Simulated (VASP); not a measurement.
# CuNi (R-3m) in VASP: a series of runs

The runs below take CuNi through single point, with PBEsol.

All numbers are computed with VASP 6.6.1; they aren't measurements. Logs are shortened: lines on timing, memory, paths and dates and some standing lists are left out, and cuts for length are marked.

**1. The structure**

Symmetry: R-3m, No. 166, trigonal system. The conventional cell has a = 2.472 Å, b = 2.472 Å, c = 12.196 Å, α = 90.00°, β = 90.00°, γ = 120.00°. Cu (site symmetry -3m) is surrounded by 6 Cu at 2.47 Å and 6 Ni at 2.48 Å. Ni (site symmetry -3m) has 6 Ni at 2.47 Å and 6 Cu at 2.48 Å as nearest neighbours.

The cell comes from a database or a generator and needn't be the stable form of this composition.

**2. Single point, PBEsol**

INCAR

```
SYSTEM = CuNi
ALGO     = Fast           ! electronic algorithm
EDIFF    = 1E-6           ! SCF threshold, eV
ENCUT    = 520            ! plane-wave cutoff, eV
GGA      = PS             ! functional
ISIF     = 2              ! what is computed and relaxed
ISMEAR   = 0              ! smearing method
LASPH    = .True.         ! aspherical terms in the spheres
LCHARG   = .True.         ! write CHGCAR
LELF     = .True.         ! ELF
LREAL    = .False.        ! projectors in reciprocal space
LVHAR    = .True.       
LWAVE    = .False.        ! write WAVECAR
NBANDS   = 18             ! bands
NELM     = 100            ! most SCF steps
PREC     = Accurate       ! precision mode
SIGMA    = 0.1            ! smearing width, eV
```

KPOINTS

```
k-points
0
Gamma
  21 21 21
  0 0 0
```

POSCAR

```
CuNi
1.0
    1.2357507533      0.7134610300      4.0652329282
   -1.2357507533      0.7134610300      4.0652329282
    0.0000000000     -1.4269220601      4.0652329282
Cu Ni
1 1
Direct
    0.0000000000      0.0000000000      0.0000000000
    0.5000000000      0.5000000000      0.5000000000
```

Potentials or basis: VASP PAW PBE potentials, release 64 (Cu, Ni).

Started as:

```
> cat potpaw_PBE.64/Cu/POTCAR potpaw_PBE.64/Ni/POTCAR > POTCAR
> mpirun -np 1 vasp_std > vasp.out
```

OUTCAR:

```text
SYSTEM = CuNi
   EDIFF = 1E-6
   ENCUT = 520
   GGA = PS
   ISIF = 2
   ISMEAR = 0
   LASPH = .True.
   LREAL = .False.
   NELM = 100
   PREC = Accurate

 ion  position               nearest neighbor table
   1  0.000  0.000  0.000-   2 2.48   2 2.48   2 2.48   2 2.48   2 2.48   2 2.48
   2  0.500  0.500  0.500-   1 2.48   1 2.48   1 2.48   1 2.48   1 2.48   1 2.48

  LATTYP: Found a trigonal (rhomboedric) cell.
 ALAT       =     4.3083901084
 COS(alpha) =     0.8354637014

  Lattice vectors:

 A1 = (   1.2357507533,   0.7134610300,   4.0652329282)
 A2 = (  -1.2357507533,   0.7134610300,   4.0652329282)
 A3 = (   0.0000000000,  -1.4269220601,   4.0652329282)

Analysis of symmetry for initial positions (statically):
=====================================================================
 Subroutine PRICEL returns:
 Original cell was already a primitive cell.

 Routine SETGRP: Setting up the symmetry group for a
 trigonal (rhombohedral) supercell.

 Subroutine GETGRP returns: Found 12 space group operations
 (whereof 12 operations were pure point group operations)
 out of a pool of 12 trial point group operations.

The static configuration has the point symmetry D_3d.

Analysis of symmetry for dynamics (positions and initial velocities):
=====================================================================
 Subroutine PRICEL returns:
 Original cell was already a primitive cell.

 Routine SETGRP: Setting up the symmetry group for a
 trigonal (rhombohedral) supercell.

 Subroutine GETGRP returns: Found 12 space group operations
 (whereof 12 operations were pure point group operations)
 out of a pool of 12 trial point group operations.

The dynamic configuration has the point symmetry D_3d.

 Subroutine INISYM returns: Found 12 space group operations
 (whereof 12 operations are pure point group operations),
 and found     1 'primitive' translations

----------------------------------------------------------------------------------------

                                     Primitive cell

  volume of cell :      21.5049

  direct lattice vectors                    reciprocal lattice vectors
     1.235750753  0.713461030  4.065232928     0.404612337  0.233603042  0.081996122
    -1.235750753  0.713461030  4.065232928    -0.404612337  0.233603042  0.081996122
     0.000000000 -1.426922060  4.065232928     0.000000000 -0.467206083  0.081996122

  length of vectors
     4.308390108  4.308390108  4.308390108     0.474346801  0.474346801  0.474346802

  position of ions in fractional coordinates (direct lattice)
     0.000000000  0.000000000  0.000000000
[... 79 lines left out ...]
   LREAL  =      F    real-space projection
   EDIFFG = 0.1E-04   stopping-criterion for IOM
   NSW    =      0    number of steps for IOM
   IBRION =     -1    ionic relax: 0-MD 1-quasi-New 2-CG
   NFREE  =      0    steps in history (QN), initial steepest desc. (CG)
   ISIF   =      2    stress and relaxation
   ISYM   =      2    0-nonsym 1-usesym 2-fastsym
   POTIM  = 0.5000    time-step for ionic-motion
   TEBEG  =    0.0;   TEEND  =   0.0 temperature during run
   PSTRESS=    0.0 pullay stress
   NELECT =      21.0000    total number of electrons
   NUPDOWN=      -1.0000    fix difference up-down
   EMIN   =  10.00;   EMAX   =-10.00  energy-range for DOS
   EFERMI =   0.00;   METHOD = LEGACY
   ISMEAR =     0;   SIGMA  =   0.10  broadening in eV -4-tet -1-fermi 0-gaus
   EFERMI_NEDOS =   21; number of points for ismear=-14 and -15
   IALGO  =     68    algorithm
   IMIX   =      4    mixing-type and parameters
     AMIX     =   0.40;   BMIX     =  1.00
     AMIX_MAG =   1.60;   BMIX_MAG =  1.00
  volume/ion in A,a.u.               =      10.75        72.56
  Fermi-wavevector in a.u.,A,eV,Ry     =   1.624184  3.069263 35.891826  2.637975
  Thomas-Fermi vector in A             =   2.717513
   LORBIT       =      0    0 simple, 1 ext, 2 COOP (PROOUT), +10 PAW based schemes
   GGA     = PS    functional components
   LHFCALC =     F    Hartree Fock is set to
   AEXX    =    0.0000 exact exchange contribution
   IVDW    =     0    specifies the selected vdW correction
   LEPSILON=     F    determine dielectric tensor
   LRPA    =     F    only Hartree local field effects (RPA)
 non-spin polarized calculation
 RMM-DIIS sequential band-by-band and
 Gauss-broadening in eV      SIGMA  =   0.10
  energy-cutoff  :      520.00
  volume of cell :       21.50
 maximum number of plane-waves:       595
   NGX = 15   NGY = 15   NGZ = 15

 number of electron      20.9999995 magnetization

 Free energy of the ion-electron system (eV)
  ---------------------------------------------------
  ext. energy  EPLUGINS =         0.00000000
  ---------------------------------------------------
  free energy    TOTEN  =       -10.43138771 eV

  energy without entropy =      -10.42264583  energy(sigma->0) =      -10.42701677

 E-fermi :   8.6969     XC(G=0): -13.4778

 val. band max:        8.6950956282   @ k =  -0.4286   0.4762   0.1905
 cond. band min:       8.6974257350   @ k =  -0.1429  -0.2857   0.0952
 fundamental gap:      0.0023301068
 Fermi energy:         8.6969133383

 k-point     1 :       0.0000    0.0000    0.0000
  band No.  band energies     occupation
      1      -0.6716      2.00000
      2       3.7748      2.00000
      3       5.8084      2.00000
      4       5.8084      2.00000
      5       6.3944      2.00000
      6       6.3944      2.00000
[... 481 lines left out ...]
      5       5.9156      2.00000
      6       6.3301      2.00000
[... 10 lines left out ...]
     17      26.5915      0.00000
     18      27.4417      0.00000

 [... further k-points ...]

------------------------ aborting loop because EDIFF is reached ----------------------------------------

  FORCE on cell =-STRESS in cart. coord.  units (eV):
  Direction    XX          YY          ZZ          XY          YZ          ZX
  --------------------------------------------------------------------------------------
  -------------------------------------------------------------------------------------
  Total        0.0764904      0.0764904      0.0728345      0.0000000     -0.0000000      0.0000000
  in kB        5.6987547      5.6987547      5.4263774      0.0000000     -0.0000000      0.0000000
  external PRESSURE =       5.6079623 kB  Pullay stress =       0.0000000 kB

 VOLUME and BASIS-vectors are now :
 -----------------------------------------------------------------------------
  energy-cutoff  :      520.00
  volume of cell :       21.50
      direct lattice vectors                 reciprocal lattice vectors
     1.235750753  0.713461030  4.065232928     0.404612337  0.233603042  0.081996122
    -1.235750753  0.713461030  4.065232928    -0.404612337  0.233603042  0.081996122
     0.000000000 -1.426922060  4.065232928     0.000000000 -0.467206083  0.081996122

 POSITION                                       TOTAL-FORCE (eV/Angst)
 -----------------------------------------------------------------------------------
      0.00000      0.00000      0.00000         0.000000     -0.000000     -0.000000
      0.00000     -0.00000      6.09785        -0.000000      0.000000      0.000000
 -----------------------------------------------------------------------------------
    total drift:                               -0.000000      0.000000     -0.000000

  FREE ENERGIE OF THE ION-ELECTRON SYSTEM (eV)
  ---------------------------------------------------
  free  energy   TOTEN  =       -10.4313877131 eV

  energy  without entropy=      -10.4226458325  energy(sigma->0) =      -10.42701677
```

stdout:

```text
POSCAR found type information on POSCAR CuNi
 POSCAR found :  2 types and       2 ions
 scaLAPACK will be used
 -----------------------------------------------------------------------------
|                                                                             |
|                                                                             |
|     You enforced a specific xc type in the INCAR file but a different       |
|     I HOPE YOU KNOW WHAT YOU ARE DOING!                                     |
|                                                                             |
 -----------------------------------------------------------------------------

 LDA part: xc-table for (Slater+PW92), standard interpolation
 POSCAR, INCAR and KPOINTS ok, starting setup
 FFT: planning ... GRIDC
 FFT: planning ... GRID_SOFT
 FFT: planning ... GRID
 WAVECAR not read
 entering main loop
WARNING in EDDRMM: call to ZHEGV failed, returncode =   8  4     16
WARNING in EDDRMM: call to ZHEGV failed, returncode =   8  4     17
WARNING in EDDRMM: call to ZHEGV failed, returncode =   6  3     16
```

Run time: 8.6 min. Hardware: 1 thread of Intel Xeon Platinum 8488C (Sapphire Rapids), shared host; peak memory 0.49 GiB.

What came out:

- Free energy: -10.4314 eV
- Pressure: 0.6 GPa
- Band gap on the k mesh: none (metal or under the smearing width)

Levels at points of the mesh, in eV from the Fermi level:
```tsv
k point	band 8	band 9	band 10	band 11	band 12	band 13	band 14	band 15
(0.00, 0.00, 0.00)	-1.30	-1.30	-0.63	-0.22	-0.22	5.35	22.38	23.82
```

Caveat: the PAW data sets were made with another functional, which shifts forces and pressure a little.

**3. Single point, PBEsol, collinear spin, typed start**

This run uses another cell than the first one, of 10.83 Å³/atom, 1.007 times its volume.

INCAR

```
PREC = Accurate
ENCUT = 520
EDIFF = 1E-6
ISMEAR = 0
SIGMA = 0.1
LREAL = F
LASPH = T
NELM = 150
ALGO = Normal
ISIF = 2
LWAVE = F
LCHARG = F
ISPIN = 2
MAGMOM = 0 2
LORBIT = 11
LMAXMIX = 4
GGA = PS
NBANDS = 22
```

KPOINTS

```
Automatic mesh
0
Gamma
  9 9 9
```

POSCAR

```
CuNi
1.0
    1.2389857026      0.7153287289      4.0715166638
   -1.2389857026      0.7153287289      4.0715166638
    0.0000000000     -1.4306574579      4.0715166638
Cu Ni
1 1
Direct
    0.0000000000      0.0000000000      0.0000000000
    0.5000000000      0.5000000000      0.5000000000
```

Potentials or basis: VASP PAW PBE potentials, release 64 (Cu, Ni).

Started as:

```
> cat potpaw_PBE.64/Cu/POTCAR potpaw_PBE.64/Ni/POTCAR > POTCAR
> mpirun -np 1 vasp_std > vasp.out
```

It took 1.7 min on 1 thread of Intel Xeon Platinum 8488C (Sapphire Rapids), shared host; peak memory 0.24 GiB.

The run converged. Its results:

```
Free energy                                           : -10.4469 eV
Pressure                                              : -1.1 GPa
Band gap on the k mesh                                : none (metal or under the smearing width)
Net moment                                            : 0.00 μB per cell
Valence electrons inside the program's atomic spheres : Cu 10.10; Ni 9.35
```

Stress tensor (GPa, compression positive):
```
-1.42  0.00  0.00
 0.00 -1.42  0.00
 0.00  0.00 -0.56
```

Levels at points of the mesh, in eV from the Fermi level:
Spin up:
```csv
k point,band 9,band 10,band 11,band 12,band 13,band 14
"(0.00, 0.00, 0.00)",-1.32,-0.63,-0.25,-0.25,5.28,22.28
```
Spin down:
| k point | band 8 | band 9 | band 10 | band 11 | band 12 | band 13 | band 14 | band 15 |
| --- | --- | --- | --- | --- | --- | --- | --- | --- |
| (0.00, 0.00, 0.00) | -1.32 | -1.32 | -0.63 | -0.25 | -0.25 | 5.28 | 22.28 | 23.73 |

Caveat: the starting moments collapsed, and a magnetic state may lie lower; the PAW data sets were made with another functional, which shifts forces and pressure a little.
